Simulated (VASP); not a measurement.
The system is ScAg.

```xyz
2
Lattice="3.4120 0.0000 0.0000 0.0000 3.4120 0.0000 0.0000 0.0000 3.4120" Properties=species:S:1:pos:R:3 pbc="T T T"
Sc    1.7060    1.7060    1.7060
Ag    0.0000    0.0000    0.0000
```

- Program: VASP 6.6.1
- Task: relaxation of cell and atoms
- Functional: LDA
- Potentials or basis: VASP PAW LDA potentials, release 64 (Sc_sv, Ag)
- Cutoff: 600 eV
- k mesh: 6 × 6 × 6
- Occupations: fermi-dirac, width 0.1 eV
- Spin: no spin polarisation

At the start: pressure -5.1 GPa; volume 19.86 Å³/atom.

**Question.** Where does the relaxation end?

**Answer.** Over 3 steps the energy falls by 19.2 meV/atom and the volume is 18.73 Å³/atom (-5.7 %); space group Pm-3m (No. 221, to 0.05 Å).

The path:
```csv
step,energy change (eV),largest force (eV/Å),pressure (GPa),volume (Å³)
1,0.0000,0.0000,-5.14,39.72
2,-0.0235,0.0000,3.80,36.17
3,-0.0383,0.0000,-0.01,37.47
```

Final structure:
```
Sc Ag
1.0
     3.34614    0.00000    0.00000
     0.00000    3.34614    0.00000
     0.00000    0.00000    3.34614
Sc Ag
1 1
Direct
  0.50000 0.50000 0.50000
  0.00000 0.00000 0.00000
```

The LDA cell relaxation behind this (2 atoms in its input) needed 29 s on one MPI rank of Intel Xeon Platinum 8259CL (Skylake/Cascade Lake). Command: `mpirun -np 1 vasp_std > vasp.out`. The host was shared with other jobs, which can slow a run.
